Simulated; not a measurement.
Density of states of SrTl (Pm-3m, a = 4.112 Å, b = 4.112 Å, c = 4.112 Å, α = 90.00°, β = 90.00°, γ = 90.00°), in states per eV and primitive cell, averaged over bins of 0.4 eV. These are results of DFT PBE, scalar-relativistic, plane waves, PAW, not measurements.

Plane waves to 420 eV, a k mesh through Γ of 10×10×10 on the computed 2-atom cell and Gaussian smearing (0.10 eV); no spin polarisation.

The cell is relaxed at this level. The states (both spins) are summed by tetrahedra on a 15×15×15 mesh at the self-consistent density. Energies are bin centres; the table starts no lower than −8 eV and ends at 6 eV, or lower where the solved bands end.

It is a metal at this level.

| E − E_F (eV) | total | Tl 6p | Tl 6s | Sr 5s | Sr 4p |
| --- | --- | --- | --- | --- | --- |
| -7.45 | 0.19 | 0.00 | 0.10 | 0.08 | 0.00 |
| -7.05 | 0.44 | 0.02 | 0.26 | 0.14 | 0.00 |
| -6.65 | 0.77 | 0.05 | 0.54 | 0.15 | 0.01 |
| -6.25 | 1.62 | 0.11 | 1.36 | 0.10 | 0.02 |
| -5.85 | 1.40 | 0.11 | 1.23 | 0.02 | 0.01 |
| -5.45 | 0.44 | 0.04 | 0.39 | 0.00 | 0.00 |
| -5.05 | 0.15 | 0.01 | 0.14 | 0.00 | 0.00 |
| -4.65 | 0.01 | 0.00 | 0.01 | 0.00 | 0.00 |
| -4.25 | 0.00 | 0.00 | 0.00 | 0.00 | 0.00 |
| -3.85 | 0.00 | 0.00 | 0.00 | 0.00 | 0.00 |
| -3.45 | 0.00 | 0.00 | 0.00 | 0.00 | 0.00 |
| -3.05 | 0.00 | 0.00 | 0.00 | 0.00 | 0.00 |
| -2.65 | 0.16 | 0.10 | 0.00 | 0.04 | 0.00 |
| -2.25 | 0.42 | 0.29 | 0.02 | 0.09 | 0.00 |
| -1.85 | 0.67 | 0.47 | 0.03 | 0.12 | 0.01 |
| -1.45 | 1.13 | 0.82 | 0.06 | 0.16 | 0.02 |
| -1.05 | 2.15 | 1.74 | 0.08 | 0.14 | 0.03 |
| -0.65 | 1.44 | 1.20 | 0.06 | 0.04 | 0.02 |
| -0.25 | 1.28 | 1.05 | 0.06 | 0.02 | 0.02 |
| 0.15 | 1.17 | 0.91 | 0.05 | 0.02 | 0.01 |
| 0.55 | 1.18 | 0.85 | 0.06 | 0.03 | 0.01 |
| 0.95 | 1.20 | 0.75 | 0.05 | 0.05 | 0.01 |
| 1.35 | 1.48 | 0.73 | 0.06 | 0.17 | 0.01 |
| 1.75 | 2.89 | 1.09 | 0.06 | 0.23 | 0.01 |
| 2.15 | 2.79 | 0.83 | 0.02 | 0.18 | 0.00 |
| 2.55 | 1.56 | 0.41 | 0.01 | 0.13 | 0.00 |
| 2.95 | 0.68 | 0.13 | 0.00 | 0.11 | 0.00 |
| 3.35 | 1.69 | 0.10 | 0.01 | 0.12 | 0.00 |
| 3.75 | 3.25 | 0.08 | 0.02 | 0.10 | 0.00 |
| 4.15 | 1.66 | 0.05 | 0.03 | 0.08 | 0.00 |

The columns after the total are the Löwdin projections on the occupied valence shells of the potentials. The rest of the total lies in shells that are empty in the free atom, which aren't projected, and between the atoms.

Spin-orbit coupling is left out, which matters for the bands of heavy elements.

Cost: 1 run of about 0.65 core-minutes, on Intel Xeon Processor @ 2.50GHz (Skylake/Cascade Lake) (shared hosts).